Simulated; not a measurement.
# ZnBr2: what symmetry allows forces and stress to be

```xyz
3
Lattice="3.1605 -2.1405 0.0000 3.1605 2.1405 0.0000 -1.2407 0.0000 6.9558" Properties=species:S:1:pos:R:3 pbc="T T T"
Zn    0.0000    0.0000    0.0000
Br    0.8531    0.0000    5.5063
Br    4.3771    0.0000    1.4496
```

Computed with DFT PBE, scalar-relativistic, plane waves, PAW.

Cutoff 420 eV; k points 6×6×4 on the computed 3-atom cell (Γ-centred); Gaussian smearing, width 0.02 eV; no spin polarisation.

This distorted cell has space group Cm, with 2 operations.

Q: Without a calculation: in which directions can each atom feel a force?

A: A force must be left unchanged by every operation that keeps its atom in place, so it lies in the space that those operations leave fixed. Atoms that the group maps onto each other feel forces of one size.
```json
{"atom": "Zn1", "site symmetry": "m", "operations at the site": "2", "equivalent to atom": "1", "allowed force (Cartesian)": "in the plane normal to (0.00, 1.00, 0.00)"}
{"atom": "Br2", "site symmetry": "m", "operations at the site": "2", "equivalent to atom": "2", "allowed force (Cartesian)": "in the plane normal to (0.00, 1.00, 0.00)"}
{"atom": "Br3", "site symmetry": "m", "operations at the site": "2", "equivalent to atom": "3", "allowed force (Cartesian)": "in the plane normal to (0.00, 1.00, 0.00)"}
```

That leaves 6 independent force components of 9, tied by 2 conditions that the forces sum to zero, so 4 remain. A relaxation in this cell that keeps the symmetry moves the atoms in these directions alone.

Q: And the stress tensor?

A: It must be invariant under the point group, which leaves 4 independent components: yz, xy vanish.

Q: Do the computed values obey this?

A: Yes. Forces (eV/Å):
```
Zn1  0.287  0.000 -0.242
Br2 -0.257  0.000  0.147
Br3 -0.029  0.000  0.095
```

Stress (GPa, compression positive, xx yy zz yz xz xy): -0.39 -2.16 -0.09 0.00 0.56 0.00. The program imposes the same operations on density, forces and stress, so this confirms the analysis and is no independent test of the calculation.

The cell holds layers, and where no dispersion correction was added their binding is poorly described.

Cost: the PBE single point behind this (3 atoms in its input) took 13 s of wall time on one thread (processor not recorded). The program was a development build.
